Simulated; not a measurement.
**SnAs: further runs on the relaxed cell**

One table from this session's results is given with a row withheld; the runs are named, their logs left out.

The COD entry's cell or inner coordinates are ideal or old and differ from later refinements, so a difference from it is no clean test against experiment.

Program: an electronic-structure code. Level of theory: DFT PBEsol, scalar-relativistic, plane waves, PAW. These are calculated values, not measurements.

1 further run of the same task is left out (set aside as unsound or not needed).

### Starting point

It takes space group Fm-3m (No. 225, cubic). The conventional cell has a = 5.713 Å, b = 5.713 Å, c = 5.713 Å, α = 90.00°, β = 90.00°, γ = 90.00°. Sn (site symmetry m-3m) has 6 As at 2.86 Å as nearest neighbours. As (site symmetry m-3m) has 6 Sn at 2.86 Å as nearest neighbours.

Structure file:

```
CELL_PARAMETERS angstrom
0.00000 2.85649 2.85649
2.85649 0.00000 2.85649
2.85649 2.85649 0.00000
ATOMIC_POSITIONS crystal
Sn 0.00000 0.00000 0.00000
As 0.50000 0.50000 0.50000
```

It is the result of an earlier relaxation at this level (volume 23.31 Å³/atom; gap on the mesh: none (metal)).

Set-up of the first run:

The input, input.yaml:

```yaml
crystal:
  lattice:
    - [0.0, 2.8564879736, 2.8564879736]
    - [2.8564879736, 0.0, 2.8564879736]
    - [2.8564879736, 2.8564879736, 0.0]
  atoms:
    - { symbol: Sn, position: [0.0, 0.0, 0.0] }
    - { symbol: As, position: [0.5, 0.5, 0.5] }
basis:
  ecutwfc: 420
kpoints:
  mp_grid: { grid: [12, 12, 12] }
  band_path:
    path:
      - [[0.0, 0.0, 0.0], [0.5, 0.0, 0.5], [0.625, 0.25, 0.625]]
      - [[0.375, 0.375, 0.75], [0.0, 0.0, 0.0], [0.5, 0.5, 0.5], [0.5, 0.25, 0.75], [0.5, 0.0, 0.5]]
    npoints: 14
hamiltonian:
  xc: pbesol
scf:
  occupations: { method: gaussian, width: 0.1 }
  n_extra_bands: 6
output:
  forces: true
  stress: true
  eigenvalues: true
  populations: true
  dos: { projected: true, de: 0.02, nscf_kmesh: { grid: [18, 18, 18] } }
  bader: true
  write_density: true
  write_potential: true
  elf: true
  volumetric_format: npy
```

The run is started by

```console
> dft run input.yaml --threads 1 --pin off --max-ram 2560MiB --backend cpu --events-out ev --progress --plain --runs-dir out
```

Among the steps run: Bands, states and charges; Back to the database's cell; The cell scaled to 0.97 of its volume; Point at V/V0 = 1.03; Volume × 0.94; The cell scaled to 1.06 of its volume; Volume × 0.91; Point at V/V0 = 1.10; Volume × 0.88.

One table of the session follows, with a row left open; its other results are not shown here.

It belongs to the step «Energy against volume». 

```
volume (Å³/atom)  energy above the lowest point (meV/atom)  pressure (GPa)
          20.511                                      97.2           12.63
          21.210                                      51.1            8.59
          21.909                                         ?               ?
          22.608                                       4.9            2.36
          23.308                                       0.0           -0.04
          24.007                                       4.7           -2.05
          24.706                                      17.5           -3.74
          25.638                                      44.8           -5.58
```

Q: Estimate the row for volume (Å³/atom) = 21.909 from the others.

Worked estimate for «energy above the lowest point (meV/atom)». A straight line through the neighbours (21.210, 51.1) and (22.608, 4.9) gives 51.1 + (4.9 − 51.1) × (21.909 − 21.210) / (22.608 − 21.210) = 28.0; a parabola fitted to 4 rows on both sides gives 21.1.

**Answer.** energy above the lowest point (meV/atom): 21.3; pressure (GPa): 5.21. In «energy above the lowest point (meV/atom)» the line misses by +6.7 and the parabola by -0.2.

Wall time of the runs with 2 atoms in the input, where recorded: PBEsol single point (9 runs), 1.5 to 17 s each; PBEsol cell relaxation, 14 s. They ran on one thread of various AMD EPYC, Arm Neoverse and Intel Xeon processors. The times give a sense of scale, and aren't a controlled comparison. The hosts were shared with other jobs. The program was a development build.
